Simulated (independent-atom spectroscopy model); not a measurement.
# Ion backscattering of Li₂EuGeS₄

Material: Li₂EuGeS₄, density 3.695 g/cm³ (from a cell in the Crystallography Open Database). Simulated ion backscattering from a thin film (Rutherford cross sections with L'Ecuyer screening, mean atomic weights, no energy loss or resonances); ideal resolution, and atoms about as light as the ion give no peak.

Conditions: 2 MeV ⁴He ions, scattering angle 170°.

```
energy (keV)  assignment  relative intensity  kinematic factor  cross section (b/sr)
         147          Li                0.21            0.0733               0.00533
        1215           S                25.3            0.6076                 0.326
        1607          Ge                25.9            0.8033                  1.33
        1801          Eu               100.0            0.9007                  5.15
```

Problem. How do the shares of the listed intensity compare with the atomic fractions?

Solution. Eu: 66.1 % of the intensity, 12.5 % of the atoms; Ge: 17.1 % of the intensity, 12.5 % of the atoms; S: 16.7 % of the intensity, 50.0 % of the atoms; Li: 0.1 % of the intensity, 25.0 % of the atoms. The Rutherford cross section grows roughly as Z².
